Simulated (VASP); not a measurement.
## Cu2O (Cuprite): relaxation of cell and atoms with PW91

Crystal: Cu2O (Cuprite).

```xyz
6
Lattice="4.2600 0.0000 0.0000 0.0000 4.2600 0.0000 0.0000 0.0000 4.2600" Properties=species:S:1:pos:R:3 pbc="T T T"
Cu    3.1950    1.0650    3.1950
Cu    3.1950    3.1950    1.0650
Cu    1.0650    3.1950    3.1950
Cu    1.0650    1.0650    1.0650
O     2.1300    2.1300    2.1300
O     0.0000    0.0000    0.0000
```

```yaml
Program: VASP 6.6.1
Task: relaxation of cell and atoms
Functional: PW91
Potentials_or_basis: VASP PAW PBE potentials, release 64 (Cu, O)
Cutoff: 600 eV
k_mesh: 6 × 6 × 6
Occupations: fermi-dirac, width 0.05 eV
Spin: no spin polarisation
Further_INCAR_settings: ALGO = Fast; EDIFF = 1e-07; IBRION = 2; EDIFFG = -0.02; NSW = 60; ISIF = 3
```

```
Relaxed volume                         : 13.29 Å³/atom
Relaxed cell                           : a = 4.304 Å, b = 4.304 Å, c = 4.304 Å, α = 90.00°, β = 90.00°, γ = 90.00°
Space group after relaxing (to 0.05 Å) : Pn-3m (No. 224)
Energy gained by relaxing              : 4.6 meV/atom
Ionic steps                            : 3
Pressure after relaxing                : 0.0 GPa
Band gap on the k mesh                 : 0.49 eV, direct
```

Step by step:
```
step  energy change (eV)  largest force (eV/Å)  pressure (GPa)  volume (Å³)
   1              0.0000                0.0000            3.75        77.31
   2             -0.0234                0.0000           -1.33        80.73
   3             -0.0276                0.0000            0.02        79.74
```

Final structure:
```xyz
6
Lattice="4.3042 0.0000 0.0000 0.0000 4.3042 0.0000 0.0000 0.0000 4.3042" Properties=species:S:1:pos:R:3 pbc="T T T"
Cu    3.2281    1.0760    3.2281
Cu    3.2281    3.2281    1.0760
Cu    1.0760    3.2281    3.2281
Cu    1.0760    1.0760    1.0760
O     2.1521    2.1521    2.1521
O     0.0000    0.0000    0.0000
```

Levels at points of the mesh, in eV from the valence-band top:
| k point | band 25 | band 26 | band 27 | band 28 | band 29 | band 30 | band 31 | band 32 |
| --- | --- | --- | --- | --- | --- | --- | --- | --- |
| (0.00, 0.00, 0.00) | -1.51 | 0.00 | 0.00 | 0.00 | 0.49 | 1.39 | 1.39 | 7.77 |
| (0.50, 0.00, 0.00) | -1.15 | -1.15 | -0.37 | -0.37 | 2.22 | 2.22 | 4.28 | 4.28 |
| (0.50, 0.50, 0.00) | -1.16 | -1.16 | -0.62 | -0.62 | 1.94 | 1.94 | 3.82 | 3.82 |
| (0.50, 0.50, 0.50) | -0.96 | -0.55 | -0.55 | -0.55 | 2.54 | 2.54 | 2.54 | 4.80 |

It took 92 s on 1 thread of Intel(R) Xeon(R) 6975P-C (Granite Rapids), on a shared host, peak memory 0.23 GiB.

Caveat: the PAW data sets were made with another functional, which shifts forces and pressure a little. Zero-point motion and thermal expansion aren't in these numbers.
